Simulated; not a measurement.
# In2Ag (I4/mcm): a series of runs

Runs on In2Ag. Level: PBEsol. Tasks: relaxation of cell and atoms.

Program: an electronic-structure code. These are calculated values, not measurements. Logs are shortened: lines on timing, memory, paths and dates and some standing lists are left out, and cuts for length are marked.

## (1) The structure

The structure is tetragonal, space group I4/mcm (No. 140). The conventional cell has a = 6.869 Å, b = 6.869 Å, c = 5.604 Å, α = 90.00°, β = 90.00°, γ = 90.00°. Around In (site symmetry m2m) lie 4 Ag at 2.94 Å and 3 In at 3.07 to 3.32 Å. Around Ag (site symmetry 422) lie 2 Ag at 2.80 Å and 8 In at 2.94 Å.

## (2) Relaxation of cell and atoms, PBEsol, target pressure 5 GPa, at which the enthalpy is minimised

Input file input.yaml:

```yaml
crystal:
  lattice:
    - [-3.4345, 3.4345, 2.802]
    - [3.4345, -3.4345, 2.802]
    - [3.4345, 3.4345, -2.802]
  atoms:
    - { symbol: In, position: [0.342, 0.158, 0.5] }
    - { symbol: In, position: [0.842, 0.342, 0.184] }
    - { symbol: In, position: [0.658, 0.842, 0.5] }
    - { symbol: In, position: [0.158, 0.658, 0.816] }
    - { symbol: Ag, position: [0.25, 0.25, 0.0] }
    - { symbol: Ag, position: [0.75, 0.75, 0.0] }
hamiltonian:
  xc: pbesol
  pseudopotentials: { kind: paw }
kpoints:
  mp_grid: { grid: [6, 6, 6] }
scf:
  occupations: { method: fermi_dirac, width: 0.05 }
output:
  forces: true
  stress: true
  eigenvalues: true
  write_density: true
  write_potential: true
  elf: true
  volumetric_format: npy
relax:
  f_tol: 0.01
  max_steps: 40
  cell: { stress_tol: 0.05, p_target: 5.0 }
```

Potentials or basis: built-in PAW.

Command:

```console
$ dft run input.yaml --threads 2 --pin off --max-ram 5632MiB --backend cpu --events-out ev --progress --plain --runs-dir out
```

Log:

```text
Warning: RAYON_NUM_THREADS=2 ignored (pool sized by the plan → 2); use --threads N
Engine: dft, x86_64-unknown-linux-gnu
Pseudopotentials: kind: paw
Pseudopotential: In, paw, valence charge 13, recommended cutoff 420 eV (normal), In.paw
Pseudopotential: Ag, paw, valence charge 19, recommended cutoff 420 eV (normal), Ag.paw
Functional definition: PBEsol
  exchange = pbesol_x
  correlation = pbesol_c
Crystal: 6 atoms, lattice volume = 132.207 Å³
Basis set: ecut = 420 eV, 2605 PW (Γ), exchange–correlation on 80×80×80 points (8 copies of the dense FFT grid, shifted against one another)
Bands: 54, of which v1, the nominal top of the filled ones, is band 45 counted from 1 (44 counted from 0)
Symmetry: 16 space group operations
Space group: I4/mcm (ITA 140), of the structure as read, at distance tolerance 5.1e-5 Å
k-points: 30 of 216
Non-local potential: In, projectors of the file, l = 0: 2, l = 1: 2, l = 2: 2, l = 3: 2
Non-local potential: Ag, projectors of the file, l = 0: 3, l = 1: 2, l = 2: 2, l = 3: 1
PAW form: soft (Blöchl's): semilocal exchange-correlation on the pseudo side does not see the compensation charge
PAW frozen core: In, regenerated for the run's functional, and the local potential with it (the file was generated under x = pbe(κ = 0.804, μ = 0.2195149727645171), c = pbe(β = 0.06672455060314922))
PAW frozen core: Ag, regenerated for the run's functional, and the local potential with it (the file was generated under x = pbe(κ = 0.804, μ = 0.2195149727645171), c = pbe(β = 0.06672455060314922))
PAW one-centre angular grid: In, 590 points (default); XC on 64 Gauss nodes
PAW one-centre angular grid: Ag, 590 points (default); XC on 64 Gauss nodes
Initial density: superposition of atomic densities (neutral atoms: chi_scale 0, normalization atom), corrected by the library's trained network
Initial wavefunctions: pseudopotential atomic-orbital guess
Functional: x = pbesol(κ = 0.804, μ = 0.12345679012345678), c = pbesol(β = 0.046)
SCF iter   1: F=—  HF=-37146.586239 eV  |F-HF|=—  |Δ(HF+E_count)|=         —  Δρ=5.67e-3  dr2=3.88e-2  ethr=1.77e-3  ⟨swp⟩=6.3  Hψ=6008  notcnv=0  defer=9
preconditioner: auto → Kerker (q_TF=auto, 2.559 Å⁻¹)  [metal: Δε(μ)=0.092 eV  Ē_g=13.452 eV  σ=0.050 eV  W_gap=0.40  n_scr=34 (ndim 8)  ℏωp=27.8 eV  f_vac=0.000  D(μ)=1.19/eV (n_scr^D=0)]
SCF iter   2: F=—  HF=-37146.574303 eV  |F-HF|=—  |Δ(HF+E_count)|=   1.19e-2  Δρ=1.58e-3  dr2=2.87e-3  ethr=4.31e-5  ⟨swp⟩=3.0  Hψ=3395  notcnv=0  defer=63
SCF iter   3: F=—  HF=-37146.573378 eV  |F-HF|=—  |Δ(HF+E_count)|=   9.24e-4  Δρ=6.19e-4  dr2=4.33e-4  ethr=3.19e-6  ⟨swp⟩=2.0  Hψ=2153  notcnv=0  defer=63
SCF iter   4: F=—  HF=-37146.573283 eV  |F-HF|=—  |Δ(HF+E_count)|=   9.57e-5  Δρ=1.79e-4  dr2=5.57e-5  ethr=4.81e-7  ⟨swp⟩=2.7  Hψ=2878  notcnv=0  defer=63
SCF iter   5: F=—  HF=-37146.573269 eV  |F-HF|=—  |Δ(HF+E_count)|=   1.40e-5  Δρ=4.50e-5  dr2=3.60e-6  ethr=6.19e-8  ⟨swp⟩=2.9  Hψ=2652  notcnv=0  defer=63
SCF iter   6: F=—  HF=-37146.573268 eV  |F-HF|=—  |Δ(HF+E_count)|=   6.85e-7  Δρ=8.53e-6  dr2=1.20e-7  ethr=4.00e-9  ⟨swp⟩=2.3  Hψ=2301  notcnv=0  defer=63
SCF iter   7: F=-37146.573268 eV  HF=-37146.573268 eV  |F-HF|=1.27e-8  |Δ(HF+E_count)|=   1.99e-8  Δρ=2.67e-6  dr2=1.85e-8  ethr=1.11e-10  ⟨swp⟩=12.0  Hψ=10497  notcnv=0
SCF 1 converged in 7 iterations: F = -37146.573268 eV  dr2 = 1.85e-8
relax step   1: F+E_penalty+E_count = -37146.57326780 eV  Δ(F+E_penalty+E_count) = +0.000e0 eV  max|allowed force component| = 1.099e-1 eV/Å  Δτ_max = 0.0000 Å  P = -0.832 GPa  Ω = 132.207 Å³  (7 SCF iters, dr2 threshold 1.00e-7 eV, accepted)
[... 16 lines left out ...]
relax step   5: F+E_penalty+E_count = -37146.47877529 eV  Δ(F+E_penalty+E_count) = +3.698e-4 eV  max|allowed force component| = 2.817e-4 eV/Å  Δτ_max = 0.0030 Å  P = +4.998 GPa  Ω = 122.355 Å³  energy of the carried Pulay correction = +2.624e-3 eV  (5 SCF iters, dr2 threshold 4.93e-8 eV, accepted)
[... 9 lines left out ...]
relax step   6: F+E_penalty+E_count = -37146.47600191 eV  Δ(F+E_penalty+E_count) = +2.773e-3 eV  max|allowed force component| = 2.414e-4 eV/Å  Δτ_max = 0.0000 Å  P = +5.000 GPa  Ω = 122.355 Å³  stress off target by 2.00e-2 GPa  SCF on the basis re-selected at this cell (its energy is not comparable with the rows above)  (6 SCF iters)
basis re-selected at this cell: Δ(F+E_penalty+E_count) = +2.773e-3 eV, ΔP = +0.002 GPa vs the last step (what re-selecting the basis moved, of the pressure what is left beyond the Pulay correction that the steps carried, after the strain that the cell walked since its last selection, with what the two solves' SCF thresholds leave and, on support functions, any second-order correction that the steps lacked; it is no measure of the basis error at this ecutwfc). This SCF's stress stands 2.00e-2 GPa from its target on what of the cell is left free (relax.cell.stress_tol is 5.00e-2 GPa) and its largest allowed force component is 2.41e-4 eV/Å (relax.f_tol is 1.00e-2 eV/Å): within both
SCF converged after 6 iterations
Free energy (F): -37146.476002 eV
Harris-Foulkes:  -37146.476002 eV  (|F-HF|=7.28e-12)
Internal energy: -37146.465611 eV  (E = F + TS)
E sigma→0 (E₀):  -37146.470806 eV
Entropy (-TS):   -0.010391 eV (-1.732 meV/atom)
Fermi energy:    14.006379 eV
--- Per-component energies (eV) ---
  E_band       = -534.057529
  E_kinetic    = 2030.957155
  E_local      = -9509.636945  (includes V_loc(G=0)·N_el)
  E_nonlocal   = 1633.468605
  E_hartree    = 4104.500946
  E_xc         = -1227.657660
  E_vxc        = -876.377117  (∫ρ·V_xc dr)
  E_paw        = -23997.675340  (= ΣΔE_a)
  E_vpaw       = -2021.472306  (= ΣTr[D̂ρ^β])
  E_aug_tail   = 0.000693  (compensation charges beyond the density's cutoff)
  E_ewald      = -10182.012154
  E_core_change = 1.589088  (= ΣΔE_core)
  E_smearing   = -0.010391  (= −TS)
  E_closure    = 0.000000  (closes the sum)
  Σ components = -37146.476002   (vs F -37146.476002, Δ=0.00e0)
--- Forces (eV/Å), atoms counted from 1 ---
  atom   1  In     0.00024144    -0.00024144     0.00000000
  atom   2  In    -0.00024144    -0.00024144     0.00000000
  atom   3  In    -0.00024144     0.00024144     0.00000000
  atom   4  In     0.00024144     0.00024144     0.00000000
  atom   5  Ag     0.00000000     0.00000000     0.00000000
  atom   6  Ag     0.00000000     0.00000000     0.00000000
  max |Σ_I F_I| component: 1.82e-17 eV/Å
--- Stress (GPa, compression-positive) ---
        4.989637       0.000000       0.000000
        0.000000       4.989637      -0.000000
        0.000000       0.000000       5.020036
  P = ⅓ Tr σ = 4.9998 GPa (49.998 kbar)
--- Band table (eV; the first three rows and the last of 30) ---
  k-point 0: bands = ["-78.8715", "-78.8581", "-42.4419", "-42.3706", "-42.3706", "-42.3550", "-42.3550", "-42.2729", "-0.7407", "-0.7056", "-0.6684", "-0.6684", "-0.6595", "-0.6258", "-0.5852", "-0.5190", "-0.5155", "-0.5155", "-0.4649", "-0.4649", "-0.4232", "-0.4064", "-0.3759", "-0.3759", "-0.3246", "-0.3246", "-0.3149", "-0.3064", "3.8577", "7.2999", "7.3911", "7.3911", "7.4286", "8.3198", "8.5725", "8.8823", "9.4794", "9.4794", "9.7077", "11.3193", "11.3193", "11.9400", "12.4392", "13.0479", "13.3771", "13.3771", "13.5557", "14.5158", "14.5158", "14.7055", "16.7217", "19.5420", "19.5479", "19.8130"]
[... 3 lines left out ...]
--- Relaxed structure (5 steps of the walk, 5 accepted, 1 SCFs on fresh bases) ---
  F+E_penalty+E_count = -37146.47600191 eV   max|allowed force component| = 2.414e-4 eV/Å   (the final SCF, on the basis selected at the relaxed cell)
  cell:  # Å, volume = 122.3546 Å³
    - [-3.351428327991662, 3.351428327991662, 2.723330622919779]
    - [3.351428327991662, -3.351428327991662, 2.723330622919779]
    - [3.351428327991662, 3.351428327991662, -2.723330622919779]
  atoms:
    - { symbol: In, position: [0.3460198961259003, 0.1539801038740997, 0.4999999999999999] }
    - { symbol: In, position: [0.8460198961259002, 0.34601989612590045, 0.19203979225180054] }
    - { symbol: In, position: [0.6539801038740999, 0.8460198961259002, 0.4999999999999999] }
    - { symbol: In, position: [0.15398010387409963, 0.6539801038740998, 0.8079602077481994] }
    - { symbol: Ag, position: [0.25, 0.25, 1.3642543535224191e-33] }
    - { symbol: Ag, position: [0.75, 0.75, 9.933962541062623e-34] }
```

It took 22 s on 2 threads of Intel Xeon 6975P-C (Granite Rapids), shared host; peak memory 0.61 GiB.

Results:

```
Free energy                                            : -37146.4760 eV
Relaxed volume                                         : 20.39 Å³/atom
Relaxed cell                                           : a = 5.466 Å, b = 5.466 Å, c = 5.466 Å, α = 104.37°, β = 104.37°, γ = 120.24°
Space group after relaxing (to 0.05 Å)                 : I4/mcm (No. 140)
Energy change on relaxing (the enthalpy is what falls) : +16.2 meV/atom
Ionic steps                                            : 6
Pressure after relaxing                                : 5.0 GPa
Band gap on the k mesh                                 : none (metal or under the smearing width)
```

Step by step:
| step | energy change (eV) | largest force (eV/Å) | volume (Å³) |
| --- | --- | --- | --- |
| 1 | 0.0000 | 0.1554 | 132.21 |
| 2 | 0.4884 | 0.3094 | 114.99 |
| 3 | 0.0570 | 0.0734 | 123.77 |
| 4 | 0.0941 | 0.0267 | 122.37 |
| 5 | 0.0945 | 0.0004 | 122.35 |
| 6 | 0.0973 | 0.0003 | 122.35 |

Final structure:
```
In Ag
1.0
    -3.35143    3.35143    2.72333
     3.35143   -3.35143    2.72333
     3.35143    3.35143   -2.72333
In Ag
4 2
Direct
  0.34602 0.15398 0.50000
  0.84602 0.34602 0.19204
  0.65398 0.84602 0.50000
  0.15398 0.65398 0.80796
  0.25000 0.25000 0.00000
  0.75000 0.75000 0.00000
```

Caveat: the plane-wave basis is chosen anew once the cell has moved, so the energies of steps on either side of that aren't comparable; the PAW data sets come from PBE, with cores solved anew for the run's functional, which leaves a small shift of forces and pressure.

## (3) Relaxation of cell and atoms, PBEsol, target pressure 10 GPa, at which the enthalpy is minimised

input.yaml: that of step 2 with these lines changed.

```diff
@@ -23,6 +23,2 @@
   eigenvalues: true
-  write_density: true
-  write_potential: true
-  elf: true
-  volumetric_format: npy
 relax:
@@ -30,2 +26,2 @@
   max_steps: 40
-  cell: { stress_tol: 0.05, p_target: 5.0 }
+  cell: { stress_tol: 0.05, p_target: 10.0 }
```

Potentials or basis: built-in PAW.

Command:

```console
$ dft run input.yaml --threads 2 --pin off --max-ram 5632MiB --backend cpu --events-out ev --progress --plain --runs-dir out
```

It took 19 s on 2 threads of Intel Xeon 6975P-C (Granite Rapids), shared host; peak memory 0.6 GiB.

It converged, with:

| Item | Value |
| --- | --- |
| Free energy | -37146.2188 eV |
| Relaxed volume | 19.46 Å³/atom |
| Relaxed cell | a = 5.381 Å, b = 5.381 Å, c = 5.381 Å, α = 104.42°, β = 104.42°, γ = 120.12° |
| Space group after relaxing (to 0.05 Å) | I4/mcm (No. 140) |
| Energy change on relaxing (the enthalpy is what falls) | +59.1 meV/atom |
| Ionic steps | 6 |
| Pressure after relaxing | 10.0 GPa |
| Band gap on the k mesh | none (metal or under the smearing width) |

Step by step:
```csv
step,energy change (eV),largest force (eV/Å),volume (Å³)
1,0.0000,0.1554,132.21
2,0.5434,0.0316,114.06
3,0.3067,0.0128,117.50
4,0.3483,0.0000,116.80
5,0.3501,0.0006,116.77
6,0.3545,0.0007,116.77
```

Final structure:
```xyz
6
Lattice="-3.2970 3.2970 2.6856 3.2970 -3.2970 2.6856 3.2970 3.2970 -2.6856" Properties=species:S:1:pos:R:3 pbc="T T T"
In    1.0134    2.2836    0.0000
In   -1.0134    2.2836    2.6856
In    2.2836    1.0134    2.6856
In    4.3104    1.0134    0.0000
Ag    0.0000    0.0000    1.3428
Ag    0.0000    0.0000    4.0284
```

Levels at points of the mesh, in eV from the Fermi level:
| k point | band 42 | band 43 | band 44 | band 45 | band 46 | band 47 | band 48 | band 49 |
| --- | --- | --- | --- | --- | --- | --- | --- | --- |
| (0.00, 0.00, 0.00) | -1.98 | -1.60 | -1.05 | -0.70 | -0.70 | -0.46 | 0.66 | 0.66 |
| (0.00, 0.00, -0.50) | -2.48 | -2.17 | -1.08 | -1.07 | -0.22 | 0.79 | 1.47 | 4.31 |
| (0.00, -0.50, 0.00) | -3.30 | -2.99 | -2.99 | 0.47 | 0.47 | 3.48 | 3.48 | 4.13 |
| (-0.50, -0.50, -0.50) | -4.69 | -4.34 | -2.17 | 2.32 | 2.59 | 3.61 | 3.61 | 4.00 |

Caveat: the plane-wave basis is chosen anew once the cell has moved, so the energies of steps on either side of that aren't comparable; the PAW data sets come from PBE, with cores solved anew for the run's functional, which leaves a small shift of forces and pressure.

## (4) Relaxation of cell and atoms, PBEsol, target pressure 20 GPa, at which the enthalpy is minimised

input.yaml: that of step 3 with these lines changed.

```diff
@@ -23,2 +23,6 @@
   eigenvalues: true
+  write_density: true
+  write_potential: true
+  elf: true
+  volumetric_format: npy
 relax:
@@ -26,2 +30,2 @@
   max_steps: 40
-  cell: { stress_tol: 0.05, p_target: 10.0 }
+  cell: { stress_tol: 0.05, p_target: 20.0 }
```

Command:

```console
$ dft run input.yaml --threads 2 --pin off --max-ram 5632MiB --backend cpu --events-out ev --progress --plain --runs-dir out
```

It took 21 s on 2 threads of Intel Xeon 6975P-C (Granite Rapids), shared host; peak memory 0.59 GiB.

The run converged. Its results:

| Quantity | Value |
| --- | --- |
| Free energy | -37145.4913 eV |
| Relaxed volume | 18.14 Å³/atom |
| Relaxed cell | a = 5.254 Å, b = 5.254 Å, c = 5.254 Å, α = 104.52°, β = 104.52°, γ = 119.91° |
| Space group after relaxing (to 0.05 Å) | I4/mcm (No. 140) |
| Energy change on relaxing (the enthalpy is what falls) | +180.3 meV/atom |
| Ionic steps | 6 |
| Pressure after relaxing | 20.0 GPa |
| Band gap on the k mesh | none (metal or under the smearing width) |

The path:
| step | energy change (eV) | largest force (eV/Å) | volume (Å³) |
| --- | --- | --- | --- |
| 1 | 0.0000 | 0.1554 | 132.21 |
| 2 | 0.5679 | 0.2176 | 113.88 |
| 3 | 1.3749 | 0.1906 | 106.65 |
| 4 | 1.0687 | 0.0028 | 108.88 |
| 5 | 1.0754 | 0.0004 | 108.83 |
| 6 | 1.0820 | 0.0005 | 108.83 |

Final structure:
```yaml
crystal:
  lattice:
    - [-3.21596, 3.21596, 2.63056]
    - [3.21596, -3.21596, 2.63056]
    - [3.21596, 3.21596, -2.63056]
  atoms:
    - { symbol: In, position: [0.34670, 0.15330, 0.50000] }
    - { symbol: In, position: [0.84670, 0.34670, 0.19340] }
    - { symbol: In, position: [0.65330, 0.84670, 0.50000] }
    - { symbol: In, position: [0.15330, 0.65330, 0.80660] }
    - { symbol: Ag, position: [0.25000, 0.25000, 0.00000] }
    - { symbol: Ag, position: [0.75000, 0.75000, 0.00000] }
```

Levels at points of the mesh, in eV from the Fermi level:
```csv
k point,band 42,band 43,band 44,band 45,band 46,band 47,band 48,band 49
"(0.00, 0.00, 0.00)",-1.89,-1.66,-1.22,-0.84,-0.84,-0.48,0.67,0.87
"(0.00, 0.00, -0.50)",-2.76,-2.07,-1.23,-1.21,-0.18,0.99,1.81,4.61
"(0.00, -0.50, 0.00)",-3.43,-3.07,-3.07,0.53,0.53,3.76,3.76,4.38
"(-0.50, -0.50, -0.50)",-4.91,-4.51,-2.26,2.49,2.73,3.70,3.70,4.23
```

Caveat: the volume moved by over 15 %; the plane-wave basis is chosen anew once the cell has moved, so the energies of steps on either side of that aren't comparable; the PAW data sets come from PBE, with cores solved anew for the run's functional, which leaves a small shift of forces and pressure.

## (5) Relaxation of cell and atoms, PBEsol, target pressure 30 GPa, at which the enthalpy is minimised

input.yaml: that of step 4 with these lines changed.

```diff
@@ -23,6 +23,2 @@
   eigenvalues: true
-  write_density: true
-  write_potential: true
-  elf: true
-  volumetric_format: npy
 relax:
@@ -30,2 +26,2 @@
   max_steps: 40
-  cell: { stress_tol: 0.05, p_target: 20.0 }
+  cell: { stress_tol: 0.05, p_target: 30.0 }
```

Command:

```console
$ dft run input.yaml --threads 2 --pin off --max-ram 5632MiB --backend cpu --events-out ev --progress --plain --runs-dir out
```

It took 22 s on 2 threads of Intel Xeon 6975P-C (Granite Rapids), shared host; peak memory 0.6 GiB.

It converged, with:

- Free energy: -37144.6203 eV
- Relaxed volume: 17.20 Å³/atom
- Relaxed cell: a = 5.161 Å, b = 5.161 Å, c = 5.161 Å, α = 104.56°, β = 104.56°, γ = 119.81°
- Space group after relaxing (to 0.05 Å): I4/mcm (No. 140)
- Energy change on relaxing (the enthalpy is what falls): +325.5 meV/atom
- Ionic steps: 7
- Pressure after relaxing: 30.0 GPa
- Band gap on the k mesh: none (metal or under the smearing width)

The path:
```tsv
step	energy change (eV)	largest force (eV/Å)	volume (Å³)
1	0.0000	0.1554	132.21
2	0.5847	0.2772	113.75
3	3.1941	0.4825	97.74
4	1.8797	0.0272	103.54
5	1.9428	0.0136	103.20
6	1.9448	0.0002	103.19
7	1.9530	0.0000	103.19
```

Final structure:
```
In Ag
1.0
    -3.15734    3.15734    2.58774
     3.15734   -3.15734    2.58774
     3.15734    3.15734   -2.58774
In Ag
4 2
Direct
  0.34698 0.15302 0.50000
  0.84698 0.34698 0.19395
  0.65302 0.84698 0.50000
  0.15302 0.65302 0.80605
  0.25000 0.25000 0.00000
  0.75000 0.75000 0.00000
```

Levels at points of the mesh, in eV from the Fermi level:
| k point | band 42 | band 43 | band 44 | band 45 | band 46 | band 47 | band 48 | band 49 |
| --- | --- | --- | --- | --- | --- | --- | --- | --- |
| (0.00, 0.00, 0.00) | -1.83 | -1.70 | -1.34 | -0.95 | -0.95 | -0.47 | 0.66 | 1.05 |
| (0.00, 0.00, -0.50) | -2.98 | -1.99 | -1.34 | -1.32 | -0.14 | 1.14 | 2.08 | 4.85 |
| (0.00, -0.50, 0.00) | -3.55 | -3.12 | -3.12 | 0.58 | 0.58 | 3.99 | 3.99 | 4.56 |
| (-0.50, -0.50, -0.50) | -5.07 | -4.65 | -2.31 | 2.63 | 2.85 | 3.78 | 3.78 | 4.41 |

Caveat: the volume moved by over 15 %; the plane-wave basis is chosen anew once the cell has moved, so the energies of steps on either side of that aren't comparable; the PAW data sets come from PBE, with cores solved anew for the run's functional, which leaves a small shift of forces and pressure.

## (6) The runs side by side

| cell | target pressure (GPa) | gap on the mesh (eV) | pressure (GPa) |
| --- | --- | --- | --- |
| relaxed to 5 GPa | 5 | none | 5.0 |
| relaxed to 10 GPa | 10 | none | 10.0 |
| relaxed to 20 GPa | 20 | none | 20.0 |
| relaxed to 30 GPa | 30 | none | 30.0 |

Alike in all rows: task relaxation of cell and atoms; level PBEsol; potentials or basis built-in PAW; no spin polarisation; k mesh 6 × 6 × 6; cutoff (eV) 420; smearing fermi-dirac 0.05 eV.

Caveats: the plane-wave basis is chosen anew once the cell has moved, so the energies of steps on either side of that aren't comparable; the PAW data sets come from PBE, with cores solved anew for the run's functional, which leaves a small shift of forces and pressure; the volume moved by over 15 % (some runs).

Absolute energies hang on the potentials; compare differences alone.
